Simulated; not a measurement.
Input and command of a calculation (plane waves; scalar-relativistic PAW potentials unless the input names others):

```yaml
crystal:
  lattice:
    - [0.0, -4.1412871247, 0.0]
    - [0.0, 0.0, -4.1412871247]
    - [12.4238613742, -0.8282574249, 0.0]
  atoms:
    - { symbol: Zr, position: [0.9500033333, 0.0, 0.2499833333] }
    - { symbol: Zr, position: [0.8833366667, 0.0, 0.5833166667] }
    - { symbol: Zr, position: [0.81667, 0.0, 0.91665] }
    - { symbol: Pb, position: [0.4833366667, 0.5, 0.0833166667] }
    - { symbol: Pb, position: [0.41667, 0.5, 0.41665] }
    - { symbol: Pb, position: [0.3500033333, 0.5, 0.7499833333] }
    - { symbol: O, position: [0.9833366667, 0.0, 0.0833166667] }
    - { symbol: O, position: [0.91667, 0.0, 0.41665] }
    - { symbol: O, position: [0.8500033333, 0.0, 0.7499833333] }
    - { symbol: O, position: [0.9500033333, 0.5, 0.2499833333] }
    - { symbol: O, position: [0.8833366667, 0.5, 0.5833166667] }
    - { symbol: O, position: [0.81667, 0.5, 0.91665] }
    - { symbol: O, position: [0.4500033333, 0.0, 0.2499833333] }
    - { symbol: O, position: [0.3833366667, 0.0, 0.5833166667] }
    - { symbol: O, position: [0.31667, 0.0, 0.91665] }
basis:
  ecutwfc: 420
kpoints:
  mp_grid: { grid: [7, 7, 3] }
hamiltonian:
  xc: pbesol
scf:
  occupations: { method: gaussian, width: 0.05 }
  mixing: { preconditioner: resta }
output:
  forces: true
  eigenvalues: true
  stress: true
```

```bash
dft run input.yaml --threads 2 --pin off --max-ram 5120MiB --backend cpu --events-out ev --progress --plain --runs-dir out
```

Abridged log:
```
Basis set: ecut = 420 eV, 4159 PW (Γ), exchange–correlation on 60×60×180 points (8 copies of the dense FFT grid, shifted against one another)
Bands: 81, of which v1, the nominal top of the filled ones, is band 66 counted from 1 (65 counted from 0)
Symmetry: 2 space group operations
k-points: 44 of 147 (time reversal used)
SCF iter   1: F=—  HF=-52711.529947 eV  |F-HF|=—  |Δ(HF+E_count)|=         —  Δρ=1.74e-2  dr2=5.80e-1  ethr=1.77e-3  ⟨swp⟩=6.0  Hψ=13674  notcnv=0
SCF iter   2: F=—  HF=-52711.411236 eV  |F-HF|=—  |Δ(HF+E_count)|=   1.19e-1  Δρ=5.58e-3  dr2=4.36e-2  ethr=4.39e-4  ⟨swp⟩=2.1  Hψ=5733  notcnv=0  defer=398
SCF iter   3: F=—  HF=-52711.401416 eV  |F-HF|=—  |Δ(HF+E_count)|=   9.82e-3  Δρ=1.33e-3  dr2=2.44e-3  ethr=3.31e-5  ⟨swp⟩=2.0  Hψ=5440  notcnv=0  defer=178
automatic band count: iteration 3 solves 76 bands in place of 81: the levels show a gap, and the empty bands left out lie too high to hold charge; the band table lists the bands solved (type scf.n_extra_bands for more)
SCF iter   4: F=—  HF=-52711.401404 eV  |F-HF|=—  |Δ(HF+E_count)|=   1.27e-5  Δρ=6.08e-4  dr2=7.53e-4  ethr=1.85e-6  ⟨swp⟩=2.2  Hψ=5904  notcnv=0  defer=178
SCF iter   5: F=—  HF=-52711.401288 eV  |F-HF|=—  |Δ(HF+E_count)|=   1.16e-4  Δρ=1.57e-4  dr2=4.46e-5  ethr=5.70e-7  ⟨swp⟩=2.0  Hψ=5248  notcnv=0  defer=178
SCF iter   6: F=—  HF=-52711.401622 eV  |F-HF|=—  |Δ(HF+E_count)|=   3.35e-4  Δρ=4.51e-5  dr2=3.66e-6  ethr=3.38e-8  ⟨swp⟩=2.0  Hψ=5382  notcnv=0  defer=178
SCF iter   7: F=—  HF=-52711.401623 eV  |F-HF|=—  |Δ(HF+E_count)|=   2.93e-7  Δρ=2.52e-5  dr2=1.27e-6  ethr=2.77e-9  ⟨swp⟩=2.0  Hψ=5464  notcnv=0  defer=178
SCF iter   8: F=-52711.401623 eV  HF=-52711.401623 eV  |F-HF|=3.85e-9  |Δ(HF+E_count)|=   1.08e-7  Δρ=6.39e-6  dr2=7.06e-8  ethr=7.58e-11  ⟨swp⟩=8.6  Hψ=16048  notcnv=0
SCF 1 converged in 8 iterations: F = -52711.401623 eV  dr2 = 7.06e-8
SCF converged after 8 iterations
Free energy (F): -52711.401623 eV
Harris-Foulkes:  -52711.401623 eV  (|F-HF|=3.85e-9)
Internal energy: -52711.401623 eV  (E = F + TS)
E sigma→0 (E₀):  -52711.401623 eV
Fermi energy:    10.818244 eV
--- Forces (eV/Å), atoms counted from 1 ---
  atom   1  Zr    -0.34620445    -0.03907073     0.00000000
  atom   2  Zr    -0.40961136     0.00475444     0.00000000
  atom   3  Zr    -0.25630311    -1.04867283     0.00000000
  atom   4  Pb     1.40444786     0.73841868     0.00000000
  atom   5  Pb    -0.21901223    -0.00884875     0.00000000
  atom   6  Pb    -0.08536800    -0.03536701     0.00000000
  atom   7  O     -0.50527911     1.79840671     0.00000000
  atom   8  O      0.32659298     0.02382379     0.00000000
  atom   9  O      0.72682492    -0.23508245     0.00000000
  atom  10  O      0.16348197     0.10942649     0.00000000
  atom  11  O      0.14578321     0.00459808     0.00000000
  atom  12  O     -0.19717570     0.19196256     0.00000000
  atom  13  O      0.17726976     0.07274694     0.00000000
  atom  14  O      0.11882100    -0.01230825     0.00000000
  atom  15  O     -1.04428933    -1.56482583     0.00000000
--- Stress (GPa, compression-positive) ---
        0.659225       4.979809       0.000000
        4.979809      -0.858371       0.000000
        0.000000       0.000000       0.882712
  P = ⅓ Tr σ = 0.2279 GPa (2.279 kbar)
```

Apart from outputs and empty bands, the input differs from a reference run on usual settings in scf.mixing.preconditioner: not typed → "resta". The reference, at the same geometry (not necessarily relaxed), gave pressure 0.23 GPa, largest force 1.881 eV/Å, gap on the mesh 1.76 eV. This run converged in 8 SCF iterations (reference: 7) with an energy at zero smearing within 0.01 meV/atom of the reference's, pressure 0.23 GPa, largest force 1.881 eV/Å, gap on the mesh 1.76 eV.

Time: 19 s on 2 threads of Intel(R) Xeon(R) 6975P-C (Granite Rapids), with other jobs on the host, peak memory 0.89 GiB.